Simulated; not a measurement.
**Deforming LaI2**

```xyz
3
Lattice="-1.9610 1.9610 6.9850 1.9610 -1.9610 6.9850 1.9610 1.9610 -6.9850" Properties=species:S:1:pos:R:3 pbc="T T T"
La    0.0000    0.0000    0.0000
I     0.0000    0.0000    5.0991
I     0.0000    0.0000    8.8710
```

Atoms are numbered in the order listed.

The conventional cell has a = 3.922 Å, b = 3.922 Å, c = 13.970 Å, α = 90.00°, β = 90.00°, γ = 90.00°. La (atom 1) is surrounded by 8 I at 3.35 Å. I (atom 2) is surrounded by 4 La at 3.35 Å and 1 I at 3.77 Å.

The cell is COD entry 1529708, as deposited and not checked against the literature; nothing was relaxed.

No spin–orbit coupling, which matters for the heavy atoms here.

The calculation used an electronic-structure code, DFT, PBEsol, all-electron LAPW, scalar-relativistic.

Sampling and basis: a Γ-centred 9×9×9 k mesh, Fermi–Dirac smearing of 0.02 eV, basis error target 1 meV/atom, no spin polarisation.

The unchanged cell is at -1.21 GPa.

In a metal, stresses and small energies carry noise from the k mesh.

x, y and z are the Cartesian axes of the cell as listed; fractional coordinates follow a strain, and an engineering shear is twice the off-diagonal strain component.

One change gave: energy change under 1 meV/atom; stress change (xx, yy, zz, yz, xz, xy) 0.02, 0.02, 0.02, -0.21, -0.21, -0.30 GPa, compression positive; change of the force on I2 (0.030, 0.030, -0.003) eV/Å. Which change was it?
A. equal xy, yz and zx engineering shear strains of +1 %
B. equal xy, yz and zx engineering shear strains of +2 %
C. equal xy, yz and zx engineering shear strains of -1 %
D. equal xy, yz and zx engineering shear strains of -2 %

A. For equal xy, yz and zx engineering shear strains of -2 %: energy change +4 meV/atom; stress change (xx, yy, zz, yz, xz, xy) 0.08, 0.08, 0.08, 0.53, 0.53, 0.69 GPa, compression positive; change of the force on I3 (0.078, 0.078, 0.012) eV/Å. For equal xy, yz and zx engineering shear strains of -1 %: energy change under 1 meV/atom; stress change (xx, yy, zz, yz, xz, xy) 0.02, 0.02, 0.02, 0.25, 0.25, 0.33 GPa, compression positive; change of the force on I3 (0.036, 0.036, 0.003) eV/Å. For equal xy, yz and zx engineering shear strains of +2 %: energy change +3 meV/atom; stress change (xx, yy, zz, yz, xz, xy) 0.07, 0.07, 0.07, -0.40, -0.40, -0.56 GPa, compression positive; change of the force on I3 (-0.056, -0.056, 0.012) eV/Å.

Timing: 5 timed runs behind this (inputs of 3 atoms) needed 69 s to 2.5 min of wall time each (median 2.4 min), on one thread of AMD EPYC 7R43 (Zen 3) or Arm Neoverse V2. Launch command: `dft run input.yaml --threads 1 --pin off --max-ram 4096MiB --backend cpu --events-out ev --progress --plain --runs-dir out`. The hosts were shared with other jobs. The program was a development build.
